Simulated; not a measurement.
# Nb2O5 (C2/m): relaxation of the atoms with PBE

Aim: the relaxation of the atoms of Nb2O5 with PBE.

Program: an electronic-structure code. These are calculated values, not measurements. Logs are shortened: lines on timing, memory, paths and dates and some standing lists are left out, and cuts for length are marked.

## (1) The cell of the first run

It takes space group C2/m (No. 12, monoclinic). The conventional cell has a = 13.528 Å, b = 3.859 Å, c = 4.019 Å, α = 90.00°, β = 90.87°, γ = 90.00°. Around Nb (site symmetry m) lie 4 O at 1.80 to 2.02 Å. O (site symmetry m) is surrounded by 3 Nb at 2.02 to 2.30 Å. Around O (site symmetry 2/m) lie 2 Nb at 2.00 Å. O (site symmetry m) has 1 Nb at 1.80 Å as nearest neighbours.

The cell comes from a database or a generator and needn't be the stable form of this composition.

## (2) Relaxation of the atoms, PBE (strained by +4 %)

Contents of input.yaml:

```yaml
crystal:
  lattice:
    - [6.7638924496, -1.9294121456, 0.0]
    - [6.7638924496, 1.9294121456, 0.0]
    - [-0.0611955972, 0.0, 4.0181868313]
  atoms:
    - { symbol: Nb, position: [0.14652102, 0.14652102, 0.06806072] }
    - { symbol: Nb, position: [0.85347898, 0.85347898, 0.93193928] }
    - { symbol: O, position: [0.31489838, 0.31489838, 0.99456797] }
    - { symbol: O, position: [0.68510162, 0.68510162, 0.00543203] }
    - { symbol: O, position: [0.0, 0.0, 0.0] }
    - { symbol: O, position: [0.149038, 0.149038, 0.51562655] }
    - { symbol: O, position: [0.850962, 0.850962, 0.48437345] }
hamiltonian:
  xc: pbe
  pseudopotentials: { kind: paw }
kpoints:
  mp_grid: { grid: [5, 5, 5] }
scf:
  occupations: { method: fermi_dirac, width: 0.05 }
output:
  forces: true
  stress: true
  eigenvalues: true
relax:
  f_tol: 0.01
  max_steps: 40
```

Potentials or basis: built-in PAW.

Launch:

```console
dft run input.yaml --threads 4 --pin off --max-ram 11264MiB --backend cpu --events-out ev --progress --plain --runs-dir out
```

What it wrote:

```text
Warning: output.stress: scf.convergence.dr2_threshold = 1e-7 eV (the SCF's general default) is looser than the 7e-10 eV advised for a printed stress (1e-10 eV for each atom of the cell: 7). What an SCF threshold leaves in a stress goes as its square root, and in the free energy as the threshold itself, and one threshold admits the most on a small cell: of the crystals measured, under no hybrid functional and no lock of the moments, on runs that ended without the residual-converged pass, on stresses that held no estimate of that error, the worst erred by over 100 MPa in a component at 1e-7 eV an atom and by under 5 at 1e-10. Every solve of this run answers to scf.convergence.dr2_threshold, and the tensor of one is reported: a single SCF on the reported geometry and on this run's grids (its basis.xc_grid and basis.ecutrho_ratio typed), with scf.convergence.dr2_threshold at 7e-10 eV or tighter, prints it and tightens no other solve. Else set scf.convergence.dr2_threshold to 7e-10 eV or tighter. The threshold is an SCF's pass mark: one that does not reach it within its budget of iterations ends unconverged, or closes short of it on a stop that the run arms, and scf.convergence.dr2_threshold's page says what that costs each kind of run
Warning: RAYON_NUM_THREADS=4 ignored (pool sized by the plan → 4); use --threads N
Engine: dft, x86_64-unknown-linux-gnu
Pseudopotentials: kind: paw
Pseudopotential: Nb, paw, valence charge 13, recommended cutoff 420 eV (normal), Nb.paw
Pseudopotential: O, paw, valence charge 6, recommended cutoff 420 eV (normal), O.paw
Functional definition: PBE
  parameter kappa = 0.804
  parameter beta = 0.06672455060314922
  exchange = pbe_x(kappa = kappa, mu = beta*pi^2/3)
  correlation = pbe_c(beta = beta)
Crystal: 7 atoms, lattice volume = 104.877 Å³
Basis set: ecut = 420 eV, 2057 PW (Γ), exchange–correlation on 96×96×54 points (8 copies of the dense FFT grid, shifted against one another)
Bands: 35, of which v1, the nominal top of the filled ones, is band 28 counted from 1 (27 counted from 0)
Symmetry: 4 space group operations
Space group: C2/m (ITA 12), of the structure as read, at distance tolerance 4.7e-5 Å
k-points: 39 of 125
Non-local potential: Nb, projectors of the file, l = 0: 3, l = 1: 2, l = 2: 2, l = 3: 1
Non-local potential: O, projectors of the file, l = 0: 2, l = 1: 2, l = 2: 1
PAW form: soft (Blöchl's): semilocal exchange-correlation on the pseudo side does not see the compensation charge
PAW one-centre angular grid: Nb, 590 points (default); XC on 64 Gauss nodes
PAW one-centre angular grid: O, 110 points (default); XC on 64 Gauss nodes
Initial density: superposition of atomic densities (neutral atoms: chi_scale 0, normalization atom), corrected by the library's trained network
Initial wavefunctions: pseudopotential atomic-orbital guess
Functional: x = pbe(κ = 0.804, μ = 0.2195149727645171), c = pbe(β = 0.06672455060314922)
SCF iter   1: F=—  HF=-11947.794224 eV  |F-HF|=—  |Δ(HF+E_count)|=         —  Δρ=3.84e-3  dr2=1.13e-2  ethr=1.77e-3  ⟨swp⟩=6.1  Hψ=5564  notcnv=0
preconditioner: auto → Resta (q_TF=auto, 2.457 Å⁻¹)  ε∞=6.1  [insulator: Δε(μ)=2.245 eV  Ē_g=10.167 eV  σ=0.050 eV  W_gap=1.00  n_scr=30 (ndim 8)  ℏωp=22.9 eV  f_vac=0.173  D(μ)=0.00/eV (n_scr^D=0)  ε∞_Penn≈6.1]
SCF iter   2: F=—  HF=-11947.794708 eV  |F-HF|=—  |Δ(HF+E_count)|=   4.84e-4  Δρ=2.00e-3  dr2=2.46e-3  ethr=2.02e-5  ⟨swp⟩=2.1  Hψ=2325  notcnv=0  defer=1
SCF iter   3: F=—  HF=-11947.794611 eV  |F-HF|=—  |Δ(HF+E_count)|=   9.67e-5  Δρ=9.93e-4  dr2=6.10e-4  ethr=4.38e-6  ⟨swp⟩=2.0  Hψ=1873  notcnv=0  defer=1
SCF iter   4: F=—  HF=-11947.794866 eV  |F-HF|=—  |Δ(HF+E_count)|=   2.55e-4  Δρ=4.12e-4  dr2=1.52e-4  ethr=1.09e-6  ⟨swp⟩=2.4  Hψ=2092  notcnv=0  defer=1
SCF iter   5: F=—  HF=-11947.794913 eV  |F-HF|=—  |Δ(HF+E_count)|=   4.70e-5  Δρ=1.39e-4  dr2=1.71e-5  ethr=2.71e-7  ⟨swp⟩=2.0  Hψ=1870  notcnv=0  defer=1
SCF iter   6: F=-11947.794922 eV  HF=-11947.794921 eV  |F-HF|=9.59e-7  |Δ(HF+E_count)|=   8.07e-6  Δρ=3.77e-5  dr2=1.81e-6  ethr=4.46e-9  ⟨swp⟩=7.0  Hψ=6459  notcnv=0
SCF 1 converged in 6 iterations: F = -11947.794922 eV  dr2 = 1.81e-6
relax step   1: F+E_penalty+E_count = -11947.79492180 eV  Δ(F+E_penalty+E_count) = +0.000e0 eV  max|allowed force component| = 1.161e0 eV/Å  Δτ_max = 0.0000 Å  (6 SCF iters, dr2 threshold 2.50e-6 eV, accepted)
Initial density: handed on by an earlier stage of this run
Initial wavefunctions: those handed on with the density
iter 1 solved again at ethr=2.81e-4 eV; its pass at ethr=3.10e-3 eV (dr2=1.58e-1 eV) is discarded
SCF iter   1: F=—  HF=-11947.893309 eV  |F-HF|=—  |Δ(HF+E_count)|=         —  Δρ=1.79e-2  dr2=1.59e-1  ethr=2.81e-4  ⟨swp⟩=1.0  Hψ=5743  notcnv=0  defer=47
preconditioner: auto → Resta (q_TF=auto, 2.457 Å⁻¹)  ε∞=6.0  [insulator: Δε(μ)=2.325 eV  Ē_g=10.236 eV  σ=0.050 eV  W_gap=1.00  n_scr=30 (ndim 8)  ℏωp=22.9 eV  f_vac=0.173  D(μ)=0.00/eV (n_scr^D=0)  ε∞_Penn≈6.0]
SCF iter   2: F=—  HF=-11947.879208 eV  |F-HF|=—  |Δ(HF+E_count)|=   1.41e-2  Δρ=8.91e-3  dr2=4.45e-2  ethr=2.81e-4  ⟨swp⟩=2.0  Hψ=2152  notcnv=0  defer=47
SCF iter   3: F=—  HF=-11947.876565 eV  |F-HF|=—  |Δ(HF+E_count)|=   2.64e-3  Δρ=5.06e-3  dr2=1.43e-2  ethr=7.94e-5  ⟨swp⟩=2.0  Hψ=2146  notcnv=0  defer=47
SCF iter   4: F=—  HF=-11947.875852 eV  |F-HF|=—  |Δ(HF+E_count)|=   7.13e-4  Δρ=6.66e-4  dr2=4.10e-4  ethr=2.55e-5  ⟨swp⟩=2.3  Hψ=2448  notcnv=0  defer=52
SCF iter   5: F=—  HF=-11947.875988 eV  |F-HF|=—  |Δ(HF+E_count)|=   1.35e-4  Δρ=5.63e-4  dr2=3.45e-4  ethr=7.32e-7  ⟨swp⟩=2.0  Hψ=2065  notcnv=0  defer=52
[... 36 lines left out ...]
SCF iter   4: F=—  HF=-11947.882489 eV  |F-HF|=—  |Δ(HF+E_count)|=   5.37e-6  Δρ=3.00e-5  dr2=8.37e-7  ethr=5.45e-8  ⟨swp⟩=2.0  Hψ=1975  notcnv=0  defer=51
SCF iter   5: F=—  HF=-11947.882489 eV  |F-HF|=—  |Δ(HF+E_count)|=   1.90e-7  Δρ=1.95e-5  dr2=4.39e-7  ethr=4.72e-10  ⟨swp⟩=8.4  Hψ=5561  notcnv=0
SCF iter   6: F=-11947.882489 eV  HF=-11947.882489 eV  |F-HF|=1.68e-8  |Δ(HF+E_count)|=   4.38e-9  Δρ=4.71e-6  dr2=3.41e-8  ethr=4.72e-10  ⟨swp⟩=4.0  Hψ=4414  notcnv=0
SCF 6 converged in 6 iterations: F = -11947.882489 eV  dr2 = 3.41e-8
relax step   6: F+E_penalty+E_count = -11947.88248907 eV  Δ(F+E_penalty+E_count) = -2.035e-4 eV  max|allowed force component| = 3.308e-3 eV/Å  Δτ_max = 0.0049 Å  (6 SCF iters, dr2 threshold 2.64e-7 eV, accepted)
iter 1 solved again at ethr=1.30e-10 eV; its pass at ethr=3.10e-3 eV (dr2=7.28e-8 eV) is discarded
SCF iter   1: F=—  HF=-11947.882446 eV  |F-HF|=—  |Δ(HF+E_count)|=         —  Δρ=1.47e-5  dr2=7.91e-8  ethr=1.30e-10  ⟨swp⟩=2.5  Hψ=4636  notcnv=0
preconditioner: auto → Resta (q_TF=auto, 2.457 Å⁻¹)  ε∞=6.0  [insulator: Δε(μ)=2.389 eV  Ē_g=10.273 eV  σ=0.050 eV  W_gap=1.00  n_scr=30 (ndim 8)  ℏωp=22.9 eV  f_vac=0.174  D(μ)=0.00/eV (n_scr^D=0)  ε∞_Penn≈6.0]
SCF iter   2: F=-11947.882489 eV  HF=-11947.882489 eV  |F-HF|=9.05e-9  |Δ(HF+E_count)|=   4.34e-5  Δρ=8.04e-6  dr2=3.85e-8  ethr=1.30e-10  ⟨swp⟩=6.4  Hψ=6510  notcnv=0
SCF 7 converged in 2 iterations: F = -11947.882489 eV  dr2 = 3.85e-8
relax step   7: F+E_penalty+E_count = -11947.88248906 eV  Δ(F+E_penalty+E_count) = +5.879e-9 eV  max|allowed force component| = 3.300e-3 eV/Å  Δτ_max = 0.0000 Å  (2 SCF iters, accepted)
SCF converged after 2 iterations
Free energy (F): -11947.882489 eV
Harris-Foulkes:  -11947.882489 eV  (|F-HF|=9.05e-9)
Internal energy: -11947.882489 eV  (E = F + TS)
E sigma→0 (E₀):  -11947.882489 eV
Fermi energy:    6.689799 eV
--- Per-component energies (eV) ---
  E_band       = -523.653375
  E_kinetic    = 1651.836592
  E_local      = -4804.311707  (includes V_loc(G=0)·N_el)
  E_nonlocal   = 468.949214
  E_hartree    = 1719.626464
  E_xc         = -716.241436
  E_vxc        = -891.092285  (∫ρ·V_xc dr)
  E_paw        = -6932.877708  (= ΣΔE_a)
  E_vpaw       = -388.298196  (= ΣTr[D̂ρ^β])
  E_aug_tail   = 0.012156  (compensation charges beyond the density's cutoff)
  E_ewald      = -3334.876064
  E_smearing   = -0.000000  (= −TS)
  E_closure    = -0.000000  (closes the sum)
  Σ components = -11947.882489   (vs F -11947.882489, Δ=0.00e0)
--- Forces (eV/Å), atoms counted from 1 ---
  atom   1  Nb    -0.00330010     0.00000000     0.00044011
  atom   2  Nb     0.00330010    -0.00000000    -0.00044011
  atom   3  O     -0.00022850     0.00000000     0.00034695
  atom   4  O      0.00022850    -0.00000000    -0.00034695
  atom   5  O      0.00000000     0.00000000     0.00000000
  atom   6  O      0.00139798    -0.00000000     0.00120206
  atom   7  O     -0.00139798     0.00000000    -0.00120206
  max |Σ_I F_I| component: 2.17e-19 eV/Å
--- Stress (GPa, compression-positive) ---
      -10.408602       0.000000       0.191943
        0.000000      -6.948119      -0.000000
        0.191942      -0.000000      -2.261848
  P = ⅓ Tr σ = -6.5395 GPa (-65.395 kbar)
--- Band table (eV; the first three rows and the last of 39) ---
  k-point 0: bands = ["-49.3733", "-49.3613", "-25.6234", "-25.5530", "-25.5433", "-25.4277", "-25.4037", "-25.3900", "-11.8737", "-11.2899", "-10.9346", "-10.8862", "-10.8434", "1.2764", "1.3750", "1.3780", "2.7633", "2.9048", "3.4580", "3.5715", "3.6779", "3.9702", "4.0805", "4.0942", "4.2622", "4.5675", "4.6176", "4.7687", "8.0011", "8.2587", "8.3541", "9.5957", "10.0142", "10.6944", "10.7354"]
  k-point 1: bands = ["-49.3727", "-49.3608", "-25.6218", "-25.5929", "-25.5820", "-25.4263", "-25.4027", "-25.3887", "-11.8353", "-11.2696", "-10.8447", "-10.6382", "-10.5747", "1.2338", "1.3529", "1.3673", "2.1236", "2.5153", "2.7401", "2.8724", "3.4731", "3.6416", "3.7849", "3.8689", "4.2194", "4.3093", "4.4903", "4.8495", "8.5636", "8.9125", "9.0525", "9.9280", "10.1546", "10.7195", "11.2301"]
  k-point 2: bands = ["-49.3717", "-49.3598", "-25.6565", "-25.6446", "-25.6182", "-25.4239", "-25.4009", "-25.3865", "-11.7949", "-11.2528", "-10.8350", "-10.0849", "-9.9939", "0.6770", "0.9374", "1.3253", "1.3453", "1.4482", "1.8068", "2.6225", "3.1064", "3.3983", "3.4482", "3.5767", "3.9288", "4.3640", "4.3790", "5.2722", "9.1730", "9.8623", "10.1033", "10.6006", "10.6829", "10.8337", "11.8030"]
  k-point 38: bands = ["-49.3681", "-49.3611", "-25.6532", "-25.6469", "-25.5358", "-25.5147", "-25.4606", "-25.4156", "-11.4166", "-11.0871", "-10.8848", "-10.0584", "-10.0030", "0.5750", "0.6149", "0.9107", "1.0409", "1.9015", "1.9620", "2.2089", "2.8701", "3.0367", "3.3374", "3.6621", "4.0649", "4.9366", "4.9810", "5.2197", "8.5280", "9.5422", "9.8722", "10.2657", "10.3896", "10.7416", "10.8989"]
--- Relaxed structure (7 steps of the walk, 6 accepted, 0 SCFs on fresh bases) ---
  F+E_penalty+E_count = -11947.88248906 eV   max|allowed force component| = 3.300e-3 eV/Å
  atoms:
    - { symbol: Nb, position: [0.14350003363866085, 0.14350003363866085, 0.05259057745916705] }
    - { symbol: Nb, position: [0.8564999663613391, 0.8564999663613391, 0.947409422540833] }
    - { symbol: O, position: [0.3151140462274772, 0.3151140462274772, 1.001714710580426] }
    - { symbol: O, position: [0.6848859537725226, 0.6848859537725226, -0.0017147105804259568] }
    - { symbol: O, position: [5.216753173067958e-20, 5.216753173067958e-20, -6.16739962151242e-19] }
    - { symbol: O, position: [0.1461094835025531, 0.1461094835025531, 0.4969666522472185] }
    - { symbol: O, position: [0.8538905164974467, 0.8538905164974467, 0.5030333477527815] }
```

Wall time 12 s (4 threads of AMD EPYC 7R13 (Zen 3), shared host); peak memory 0.54 GiB.

Results:

| Property | Result |
| --- | --- |
| Free energy | -11947.8825 eV |
| Energy gained by relaxing | 12.5 meV/atom |
| Ionic steps | 6 |
| Pressure after relaxing | -6.5 GPa |
| Largest force after relaxing | 0.003 eV/Å |
| Band gap on the k mesh | 2.39 eV, indirect (least direct gap 2.77 eV) |

Forces in eV/Å, atoms in the order of the input:
```
Nb  -0.003  0.000  0.000
Nb   0.003  0.000  0.000
O    0.000  0.000  0.000
O    0.000  0.000  0.000
O    0.000  0.000  0.000
O    0.001  0.000  0.001
O   -0.001  0.000 -0.001
```

Step by step:
```csv
step,energy change (eV),largest force (eV/Å)
1,0.0000,1.1628
2,-0.0810,0.1330
3,-0.0870,0.0748
4,-0.0874,0.0320
5,-0.0876,0.0033
6,-0.0876,0.0033
```

Final structure:
```
Nb O
1.0
     6.76389   -1.92941    0.00000
     6.76389    1.92941    0.00000
    -0.06120    0.00000    4.01819
Nb O
2 5
Direct
  0.14350 0.14350 0.05259
  0.85650 0.85650 0.94741
  0.31511 0.31511 0.00171
  0.68489 0.68489 0.99829
  0.00000 0.00000 0.00000
  0.14611 0.14611 0.49697
  0.85389 0.85389 0.50303
```

Caveat: odd divisions of the mesh miss points on the zone boundary, where band edges often lie, so the gap on the mesh can be too wide; the pressure holds a Pulay correction of +0.6 GPa for the finite cutoff; the thresholds are loose for stress.
